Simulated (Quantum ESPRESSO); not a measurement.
# ZnCdSeS (P3m1) in Quantum ESPRESSO: equation of state

Aim: energy against volume of ZnCdSeS in PBE, for its equilibrium volume and stiffness.

Everything below comes from runs of Quantum ESPRESSO 7.5. Logs are shortened: lines on timing, memory, paths and dates and some standing lists are left out, and cuts for length are marked.

### Step 1. The crystal as given

Symmetry: P3m1, No. 156, trigonal system. Conventional cell: a = 4.108 Å, b = 4.108 Å, c = 6.828 Å, α = 90.00°, β = 90.00°, γ = 120.00°. Cd (site symmetry 3m) has 1 S at 2.56 Å and 3 Se at 2.62 Å as nearest neighbours. Around Se (site symmetry 3m) lie 1 Zn at 2.49 Å and 3 Cd at 2.62 Å. Around Zn (site symmetry 3m) lie 3 S at 2.46 Å and 1 Se at 2.49 Å. S (site symmetry 3m) is surrounded by 3 Zn at 2.46 Å and 1 Cd at 2.56 Å.

The cell comes from a database or a generator and needn't be the stable form of this composition.

### Step 2. Single point, PBE, 23.44 Å³/atom

Input file pw.in:

```
&CONTROL
  calculation = 'scf'
  prefix = 'pwscf'
  outdir = './tmp'
  pseudo_dir = './pseudo'
  tstress = .true.
  disk_io = 'nowf'
/
&SYSTEM
  ibrav = 0
  nat = 4
  ntyp = 4
  ecutwfc = 60
  ecutrho = 480
  nbnd = 31
  occupations = 'smearing'
  smearing = 'fd'
  degauss = 0.00367493
/
&ELECTRONS
  conv_thr = 8d-10
  electron_maxstep = 120
  mixing_beta = 0.5
/
ATOMIC_SPECIES
Cd   112.4140 Cd.pbe-dn-rrkjus_psl.0.3.1.UPF
Se    78.9710 Se_pbe_v1.uspp.F.UPF
Zn    65.3800 Zn_pbe_v1.uspp.F.UPF
S     32.0600 s_pbe_v1.4.uspp.F.UPF
CELL_PARAMETERS angstrom
   4.0236723531    0.0000000000    0.0000000000
  -2.0118361766    3.4846024743    0.0000000000
   0.0000000000    0.0000000000    6.6882701156
ATOMIC_POSITIONS crystal
Cd     0.0000000000    0.0000000000    0.5169700000
Se     0.3333333333    0.6666666667    0.3535650000
Zn     0.3333333333    0.6666666667    0.9895030000
S      0.0000000000    0.0000000000    0.8919620000
K_POINTS automatic
8 8 4 0 0 0
```

Potentials or basis: SSSP 1.3 efficiency PBE.

On the command line:

```bash
> OMP_NUM_THREADS=1 mpirun -n 2 pw.x -nk 2 -in pw.in > pw.out
```

pw.out:

```text
This program is part of the open-source Quantum ESPRESSO suite
     for quantum simulation of materials; please cite
         "P. Giannozzi et al., J. Phys.:Condens. Matter 21 395502 (2009);
         "P. Giannozzi et al., J. Phys.:Condens. Matter 29 465901 (2017);
         "P. Giannozzi et al., J. Chem. Phys. 152 154105 (2020);
     in publications or presentations arising from this work. More details at

     file Cd.pbe-dn-rrkjus_psl.0.3.1.UPF: wavefunction(s)  4D renormalized
     Message from routine setup:
     using ibrav=0 with symmetry is DISCOURAGED, use correct ibrav instead

     K-points division:     npool     =       2
     Subspace diagonalization in iterative solution of the eigenvalue problem:
     a serial algorithm will be used

     G-vector sticks info
     --------------------
     sticks:   dense  smooth     PW     G-vecs:    dense   smooth      PW
     Sum        1915     955    283               112391    39765    6099

     Using Slab Decomposition

     bravais-lattice index     =            0
     lattice parameter (alat)  =       7.6036  a.u.
     unit-cell volume          =     632.8288 (a.u.)^3
     number of atoms/cell      =            4
     number of atomic types    =            4
     number of electrons       =        44.00
     number of Kohn-Sham states=           31
     kinetic-energy cutoff     =      60.0000  Ry
     charge density cutoff     =     480.0000  Ry
     scf convergence threshold =      8.0E-10
     mixing beta               =       0.5000
     number of iterations used =            8  plain     mixing
     Exchange-correlation=  SLA  PW   PBX  PBC
                           (   1   4   3   4   0   0   0)

     celldm(1)=   7.603639  celldm(2)=   0.000000  celldm(3)=   0.000000
     celldm(4)=   0.000000  celldm(5)=   0.000000  celldm(6)=   0.000000

     crystal axes: (cart. coord. in units of alat)
               a(1) = (   1.000000   0.000000   0.000000 )
               a(2) = (  -0.500000   0.866025   0.000000 )
               a(3) = (   0.000000   0.000000   1.662230 )

     reciprocal axes: (cart. coord. in units 2 pi/alat)
               b(1) = (  1.000000  0.577350 -0.000000 )
               b(2) = (  0.000000  1.154701  0.000000 )
               b(3) = (  0.000000 -0.000000  0.601601 )

     PseudoPot. # 1 for Cd read from file:
     Cd.pbe-dn-rrkjus_psl.0.3.1.UPF
     Pseudo is Ultrasoft + core correction, Zval = 12.0
     Generated using "atomic" code by A. Dal Corso  v.5.0.99 svn rev. 10869
     Using radial grid of 1239 points,  6 beta functions with:
                l(1) =   0
                l(2) =   0
                l(3) =   1
                l(4) =   1
                l(5) =   2
                l(6) =   2
     Q(r) pseudized with 0 coefficients

     PseudoPot. # 2 for Se read from file:
     Se_pbe_v1.uspp.F.UPF
     Pseudo is Ultrasoft + core correction, Zval =  6.0
     Generated by new atomic code, or converted to UPF format
     Using radial grid of  877 points,  6 beta functions with:
                l(1) =   0
                l(2) =   0
                l(3) =   1
                l(4) =   1
                l(5) =   2
                l(6) =   2
     Q(r) pseudized with  8 coefficients,  rinner =    1.300   1.300   1.300
                                                       1.300   1.300

     PseudoPot. # 3 for Zn read from file:
     Zn_pbe_v1.uspp.F.UPF
     Pseudo is Ultrasoft, Zval = 20.0
     Generated by new atomic code, or converted to UPF format
     Using radial grid of  943 points,  6 beta functions with:
                l(1) =   0
                l(2) =   0
                l(3) =   1
                l(4) =   1
                l(5) =   2
                l(6) =   2
     Q(r) pseudized with  8 coefficients,  rinner =    1.100   1.100   1.100
                                                       1.100   1.100

     PseudoPot. # 4 for S  read from file:
     s_pbe_v1.4.uspp.F.UPF
     Pseudo is Ultrasoft + core correction, Zval =  6.0
     Generated by new atomic code, or converted to UPF format
     Using radial grid of  907 points,  6 beta functions with:
                l(1) =   0
                l(2) =   0
                l(3) =   1
                l(4) =   1
                l(5) =   2
                l(6) =   2
     Q(r) pseudized with  8 coefficients,  rinner =    1.300   1.300   1.300
                                                       1.300   1.300

     atomic species   valence    mass     pseudopotential
     Cd               12.00   112.41400     Cd( 1.00)
     Se                6.00    78.97100     Se( 1.00)
     Zn               20.00    65.38000     Zn( 1.00)
     S                 6.00    32.06000     S ( 1.00)

      6 Sym. Ops. (no inversion) found

   Cartesian axes

     site n.     atom                  positions (alat units)
         1        Cd     tau(   1) = (   0.0000000   0.0000000   0.8593232  )
         2        Se     tau(   2) = (  -0.0000000   0.5773503   0.5877065  )
         3        Zn     tau(   3) = (  -0.0000000   0.5773503   1.6447819  )
         4        S      tau(   4) = (   0.0000000   0.0000000   1.4826463  )

     number of k points=    35  Fermi-Dirac smearing, width (Ry)=  0.0037
                       cart. coord. in units 2pi/alat
        k(    1) = (   0.0000000   0.0000000   0.0000000), wk =   0.0078125
        k(    2) = (   0.0000000   0.0000000   0.1504003), wk =   0.0156250
        k(    3) = (   0.0000000   0.0000000  -0.3008007), wk =   0.0078125
        k(    4) = (   0.0000000   0.1443376   0.0000000), wk =   0.0468750
        k(    5) = (   0.0000000   0.1443376   0.1504003), wk =   0.0468750
        k(    6) = (   0.0000000   0.1443376  -0.3008007), wk =   0.0468750
[... 27 lines left out ...]
        k(   34) = (  -0.1250000  -0.3608439   0.1504003), wk =   0.0937500
        k(   35) = (  -0.1250000  -0.5051815   0.1504003), wk =   0.0937500

     Dense  grid:   112391 G-vectors     FFT dimensions: (  54,  54,  90)

     Smooth grid:    39765 G-vectors     FFT dimensions: (  40,  40,  64)

     Initial potential from superposition of free atoms

     starting charge      43.9949, renormalised to      44.0000
     Starting wfcs are   30 randomized atomic wfcs +    1 random wfcs

     Self-consistent Calculation

     iteration #  1     ecut=    60.00 Ry     beta= 0.50
     Davidson diagonalization with overlap
     ethr =  1.00E-02,  avg # of iterations =  4.6

     Threshold (ethr) on eigenvalues was too large:
     Diagonalizing with lowered threshold

     Davidson diagonalization with overlap
     ethr =  4.46E-04,  avg # of iterations =  1.5

     total energy              =    -651.63078166 Ry
     estimated scf accuracy    <       0.19677555 Ry

     iteration #  2     ecut=    60.00 Ry     beta= 0.50
     Davidson diagonalization with overlap
     ethr =  4.47E-04,  avg # of iterations =  2.2
[... 11 lines left out ...]
     iteration #  4     ecut=    60.00 Ry     beta= 0.50
     Davidson diagonalization with overlap
     ethr =  1.09E-05,  avg # of iterations =  6.4

     total energy              =    -651.68591957 Ry
     estimated scf accuracy    <       0.00070047 Ry

     iteration #  5     ecut=    60.00 Ry     beta= 0.50
     Davidson diagonalization with overlap
     c_bands:  1 eigenvalues not converged
     ethr =  1.59E-06,  avg # of iterations =  4.9

     total energy              =    -651.68599748 Ry
     estimated scf accuracy    <       0.00009614 Ry

     iteration #  6     ecut=    60.00 Ry     beta= 0.50
     Davidson diagonalization with overlap
     ethr =  2.19E-07,  avg # of iterations =  3.3

     total energy              =    -651.68602661 Ry
     estimated scf accuracy    <       0.00000365 Ry
[... 19 lines left out ...]
     total energy              =    -651.68603033 Ry
     estimated scf accuracy    <          3.2E-09 Ry

     iteration # 10     ecut=    60.00 Ry     beta= 0.50
     Davidson diagonalization with overlap
     ethr =  7.29E-12,  avg # of iterations =  4.5

     End of self-consistent calculation

          k = 0.0000 0.0000 0.0000 (  4975 PWs)   bands (ev):

  -119.1324 -73.3118 -73.2987 -73.2987  -6.8645  -6.1783  -1.6525  -1.6525
    -1.4815  -1.2925  -1.2925  -0.4050  -0.4050  -0.0812  -0.0714  -0.0714
     1.0742   4.9136   4.9136   5.8324   6.4135   6.4135   7.1515   8.9397
    12.0095  12.0095  12.2819  13.6935  13.6935  14.5072  15.8032

          k = 0.0000 0.0000 0.1504 (  4975 PWs)   bands (ev):

  -119.1324 -73.3118 -73.2987 -73.2987  -6.7885  -6.2675  -1.6528  -1.6528
    -1.5561  -1.2938  -1.2938  -0.4043  -0.4043  -0.2623  -0.0716  -0.0716
     1.7627   4.7135   4.9693   4.9693   6.3347   6.3347   7.9811   9.1448
    11.7990  12.0690  12.0690  13.4215  13.4215  13.9721  16.3280
[... 64 lines left out ...]
          k = 0.0000 0.4330-0.3008 (  4964 PWs)   bands (ev):

  -119.1324 -73.3117 -73.2987 -73.2987  -6.2445  -6.1006  -1.5465  -1.5394
    -1.3825  -1.2359  -1.2069  -0.3140  -0.2788  -0.1523  -0.0575  -0.0507
     1.5460   2.2279   4.1724   4.2982   4.5689   5.3242   9.0982   9.6079
    10.7251  11.8450  13.5317  14.0694  14.4526  14.7857  15.9898

          k = 0.0000-0.5774 0.0000 (  4970 PWs)   bands (ev):

  -119.1324 -73.3117 -73.2988 -73.2987  -6.2289  -5.9979  -1.5312  -1.5070
    -1.3048  -1.2132  -1.1500  -0.2697  -0.2494  -0.0917  -0.0451   0.0572
     1.3345   2.3207   3.0182   3.8056   4.4623   5.5279   9.2317   9.9267
    10.9480  12.6912  12.7412  13.9107  14.3517  16.6058  16.8634

          k = 0.0000-0.5774 0.1504 (  4958 PWs)   bands (ev):

  -119.1324 -73.3117 -73.2988 -73.2987  -6.1984  -6.0209  -1.5303  -1.5251
    -1.3338  -1.2132  -1.1220  -0.2732  -0.2551  -0.1038  -0.0470   0.0628
     1.1911   2.0486   3.5741   3.9122   4.7097   5.3676   8.9436   9.6985
    11.0670  11.9810  13.1575  13.5213  14.8677  15.9321  17.0851

          k = 0.0000-0.5774-0.3008 (  4976 PWs)   bands (ev):

  -119.1324 -73.3117 -73.2988 -73.2987  -6.1543  -6.0574  -1.5420  -1.5294
    -1.3621  -1.2132  -1.0957  -0.2755  -0.2609  -0.1184  -0.0487   0.0654
     1.1130   1.8204   4.0439   4.3981   4.5745   5.1846   8.9745   9.3390
    10.5979  11.6313  13.9699  14.2187  14.5404  14.9065  16.7080

          k = 0.1250 0.2165 0.0000 (  4973 PWs)   bands (ev):

  -119.1324 -73.3117 -73.2987 -73.2987  -6.6486  -6.0847  -1.5984  -1.5605
    -1.4274  -1.3047  -1.2805  -0.3751  -0.3416  -0.1287  -0.0693  -0.0135
     1.4131   3.4115   4.1753   4.6265   5.5773   5.9327   8.8056  10.2255
    11.3185  12.1640  12.9892  13.1486  13.8499  14.1254  15.1404
[... 92 lines left out ...]
          k = 0.2500 0.5774-0.3008 (  4946 PWs)   bands (ev):

  -119.1324 -73.3117 -73.2987 -73.2987  -6.0912  -6.0320  -1.5797  -1.4226
    -1.3603  -1.2849  -0.9966  -0.2694  -0.1900  -0.1159  -0.0843   0.1433
     1.2377   1.9503   3.0330   3.8921   4.6539   4.8425   9.9177  10.0551
    11.5013  11.8780  12.6594  13.6007  14.4411  15.5574  15.8639

          k = 0.0000-0.1443 0.1504 (  4988 PWs)   bands (ev):

  -119.1324 -73.3118 -73.2987 -73.2987  -6.7157  -6.2248  -1.6282  -1.6218
    -1.5333  -1.3034  -1.2913  -0.3993  -0.3808  -0.2413  -0.0751  -0.0717
     1.8355   4.1332   4.7088   4.7919   5.7966   6.1764   8.5848   9.6125
    11.7128  12.1055  12.3468  12.6390  13.7978  14.1708  15.5647

          k = 0.0000-0.2887 0.1504 (  4975 PWs)   bands (ev):

  -119.1324 -73.3117 -73.2987 -73.2987  -6.5271  -6.1251  -1.5763  -1.5364
    -1.4742  -1.3098  -1.2740  -0.3737  -0.3253  -0.1772  -0.0745  -0.0682
     1.8972   3.2025   3.8076   4.4018   5.3417   5.8215   9.2941   9.7469
    11.4164  12.1216  12.7051  12.9323  14.3842  14.5533  15.0474

          k = 0.0000-0.4330 0.1504 (  4957 PWs)   bands (ev):

  -119.1324 -73.3117 -73.2987 -73.2987  -6.3093  -6.0400  -1.5400  -1.5121
    -1.3658  -1.2361  -1.2325  -0.3217  -0.2734  -0.1183  -0.0565  -0.0012
     1.4968   2.4853   3.3751   4.0505   4.9875   5.4954   9.2114   9.6471
    11.0567  12.0357  13.1448  13.6169  14.3384  15.5253  16.0940

          k =-0.1250-0.3608 0.1504 (  4970 PWs)   bands (ev):

  -119.1324 -73.3117 -73.2987 -73.2987  -6.3783  -6.0626  -1.5699  -1.4678
    -1.4225  -1.2882  -1.2324  -0.3334  -0.2854  -0.1513  -0.0698  -0.0257
     1.7408   2.7914   3.4764   3.9340   5.1476   5.2815   9.6253  10.1208
    11.2129  12.1869  12.7853  12.9909  14.3142  14.7997  15.7619

          k =-0.1250-0.5052 0.1504 (  4954 PWs)   bands (ev):

  -119.1324 -73.3117 -73.2988 -73.2987  -6.2027  -6.0189  -1.5570  -1.4766
    -1.3418  -1.2450  -1.1167  -0.2771  -0.2512  -0.1074  -0.0610   0.0731
     1.3284   2.1870   3.3751   3.7882   4.7788   4.9828   9.5325  10.1328
    11.0224  12.0793  12.6441  13.9541  14.5774  15.4916  16.4297

     the Fermi energy is     6.8130 ev

!    total energy              =    -651.68603034 Ry
     estimated scf accuracy    <          1.2E-10 Ry
     smearing contrib. (-TS)   =      -0.00000058 Ry
     internal energy E=F+TS    =    -651.68602975 Ry

     The total energy is F=E-TS. E is the sum of the following terms:
     one-electron contribution =    -541.02845391 Ry
     hartree contribution      =     291.27292871 Ry
     xc contribution           =    -123.36056082 Ry
     ewald contribution        =    -278.56994374 Ry

     convergence has been achieved in  10 iterations

     Computing stress (Cartesian axis) and pressure

          total   stress  (Ry/bohr**3)                   (kbar)     P=       34.23
   0.00022089   0.00000000   0.00000000           32.49        0.00        0.00
   0.00000000   0.00022089  -0.00000000            0.00       32.49       -0.00
   0.00000000   0.00000000   0.00025639            0.00        0.00       37.72

=------------------------------------------------------------------------------=
   JOB DONE.
=------------------------------------------------------------------------------=
```

Wall time 86 s (2 MPI ranks of Intel Xeon Platinum 8259CL at 2.50GHz (Skylake/Cascade Lake), shared host); peak memory 0.64 GiB.

What came out:

```yaml
Free_energy: -8866.6401 eV
Pressure: 3.4 GPa
Band_gap_on_the_k_mesh: 0.74 eV, direct
```

### Step 3. Single point, PBE, 23.94 Å³/atom

Edit pw.in of step 2 so:

```diff
@@ -30,5 +30,5 @@
 CELL_PARAMETERS angstrom
-   4.0236723531    0.0000000000    0.0000000000
-  -2.0118361766    3.4846024743    0.0000000000
-   0.0000000000    0.0000000000    6.6882701156
+   4.0520090075    0.0000000000    0.0000000000
+  -2.0260045038    3.5091427369    0.0000000000
+   0.0000000000    0.0000000000    6.7353721612
 ATOMIC_POSITIONS crystal
```

Potentials or basis: SSSP 1.3 efficiency PBE.

On the command line:

```bash
> OMP_NUM_THREADS=1 mpirun -n 2 pw.x -nk 2 -in pw.in > pw.out
```

It took 90 s on 2 MPI ranks of Intel Xeon Platinum 8259CL at 2.50GHz (Skylake/Cascade Lake), shared host; peak memory 0.64 GiB.

It converged, with:

```
Free energy            : -8866.6742 eV
Pressure               : 2.0 GPa
Band gap on the k mesh : 0.68 eV, direct
```

### Step 4. Single point, PBE, 24.44 Å³/atom

Edit pw.in of step 3 so:

```diff
@@ -30,5 +30,5 @@
 CELL_PARAMETERS angstrom
-   4.0520090075    0.0000000000    0.0000000000
-  -2.0260045038    3.5091427369    0.0000000000
-   0.0000000000    0.0000000000    6.7353721612
+   4.0799547803    0.0000000000    0.0000000000
+  -2.0399773902    3.5333444861    0.0000000000
+   0.0000000000    0.0000000000    6.7818244716
 ATOMIC_POSITIONS crystal
```

On the command line:

```bash
> OMP_NUM_THREADS=1 mpirun -n 2 pw.x -nk 2 -in pw.in > pw.out
```

Run time: 89 s. Hardware: 2 MPI ranks of Intel Xeon Platinum 8259CL at 2.50GHz (Skylake/Cascade Lake), shared host; peak memory 0.66 GiB.

The run converged. Its results:

| Item | Value |
| --- | --- |
| Free energy | -8866.6917 eV |
| Pressure | 0.8 GPa |
| Band gap on the k mesh | 0.62 eV, direct |

### Step 5. Single point, PBE, 24.94 Å³/atom

Edit pw.in of step 4 so:

```diff
@@ -30,5 +30,5 @@
 CELL_PARAMETERS angstrom
-   4.0799547803    0.0000000000    0.0000000000
-  -2.0399773902    3.5333444861    0.0000000000
-   0.0000000000    0.0000000000    6.7818244716
+   4.1075228786    0.0000000000    0.0000000000
+  -2.0537614393    3.5572191595    0.0000000000
+   0.0000000000    0.0000000000    6.8276490000
 ATOMIC_POSITIONS crystal
```

On the command line:

```bash
> OMP_NUM_THREADS=1 mpirun -n 2 pw.x -nk 2 -in pw.in > pw.out
```

Run time: 90 s. Hardware: 2 MPI ranks of Intel Xeon Platinum 8259CL at 2.50GHz (Skylake/Cascade Lake), shared host; peak memory 0.68 GiB.

Results (log left out):

| Item | Value |
| --- | --- |
| Free energy | -8866.6943 eV |
| Pressure | -0.4 GPa |
| Band gap on the k mesh | 0.57 eV, direct |

### Step 6. Single point, PBE, 25.44 Å³/atom

Edit pw.in of step 5 so:

```diff
@@ -30,5 +30,5 @@
 CELL_PARAMETERS angstrom
-   4.1075228786    0.0000000000    0.0000000000
-  -2.0537614393    3.5572191595    0.0000000000
-   0.0000000000    0.0000000000    6.8276490000
+   4.1347258096    0.0000000000    0.0000000000
+  -2.0673629048    3.5807775888    0.0000000000
+   0.0000000000    0.0000000000    6.8728665363
 ATOMIC_POSITIONS crystal
```

Potentials or basis: SSSP 1.3 efficiency PBE.

On the command line:

```bash
> OMP_NUM_THREADS=1 mpirun -n 2 pw.x -nk 2 -in pw.in > pw.out
```

Wall time 1.7 min (2 MPI ranks of Intel Xeon Platinum 8259CL at 2.50GHz (Skylake/Cascade Lake), shared host); peak memory 0.68 GiB.

The run converged. Its results:

- Free energy: -8866.6836 eV
- Pressure: -1.4 GPa
- Band gap on the k mesh: 0.51 eV, direct

[end of part 1 of 2]
